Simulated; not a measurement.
**A short bond in ZrS2**

```
CELL_PARAMETERS angstrom
3.69138 0.00000 0.00000
-1.84569 3.19683 0.00000
0.00000 0.00000 6.04108
ATOMIC_POSITIONS crystal
Zr 0.00000 0.00000 0.00000
S 0.66667 0.33333 0.76209
S 0.33333 0.66667 0.23791
```

The cell is Materials Project entry mp-1186, used as a structure alone.

Its shortest bond, of 2.571 Å between atom 1 (Zr) and the nearest image of atom 2 (S), is scaled by moving both atoms along it, with the cell held and the other atoms too. The force apart is half the difference of the two atoms' forces along the bond; it holds the pull and push of their other neighbours too.

Computed with an electronic-structure code; functional PBE, scalar-relativistic. Settings: a Γ-centred 7×7×4 k mesh, Fermi–Dirac smearing of 0.03 eV, no spin polarisation. Methods: LAPW: all electrons, basis error target 1 meV/atom; PAW: frozen-core files, cutoff 420 eV; norm-conserving: pseudopotentials, cutoff 898 eV; PAW (cutoff 800 eV): frozen-core files, cutoff 800 eV.

Energies are extrapolated to zero smearing and count from the unscaled cell; pressure is positive in compression; gaps take the mesh and a band path. No temperature or zero-point motion is included.

| bond (Å) | force apart (eV/Å) | P LAPW (GPa) | ΔE LAPW (eV/atom) | P PAW − LAPW (GPa) | ΔE PAW − LAPW (meV/atom) | force PAW − LAPW (eV/Å) |
| --- | --- | --- | --- | --- | --- | --- |
| 2.571 | 0.01 | 0.52 | 0.000 | -0.02 | 0.0 | -0.001 |
| 2.262 | 3.17 | 5.28 | 0.127 | -0.02 | -0.2 | -0.001 |
| 1.954 | 13.86 | 19.68 | ? | 0.00 | 0.3 | 0.018 |
| 1.799 | 25.27 | 33.5 | 1.884 | 0.05 | 2.0 | 0.056 |

**Question.** What belongs in the row "1.954", column "ΔE LAPW (eV/atom)"?

**Answer.** 0.903.

**Question.** At the last bond length, how far do norm-conserving and PAW (cutoff 800 eV) lie from LAPW in pressure and in the largest force component?

**Answer.** norm-conserving: -0.13 GPa, 0.033 eV/Å; PAW (cutoff 800 eV): +0.04 GPa, 0.041 eV/Å, on a LAPW pressure of 33.5 GPa.

**Question.** How do the Löwdin populations by LAPW change from the unscaled cell to the last row, on the two atoms of the bond?

**Answer.** Zr1 4p 5.99 → 5.95, Zr1 4d 2.66 → 3.12, S2 3s 1.77 → 1.63, S2 3p 4.60 → 4.31 electrons an atom. These are projections on the shells that the free atoms fill; 0.13 e a cell lies outside them at the start and 0.15 e at the end.

Timing: 10 timed runs behind this (inputs of 3 atoms) took 3.8 s to 2.6 min of wall time each (median 16 s), on one thread of Arm Neoverse V1. Launch command: `dft run input.yaml --threads 1 --pin off --max-ram 3072MiB --backend cpu --events-out ev --progress --plain --runs-dir out`. The hosts were shared, so the times are rough. The program was a development build.
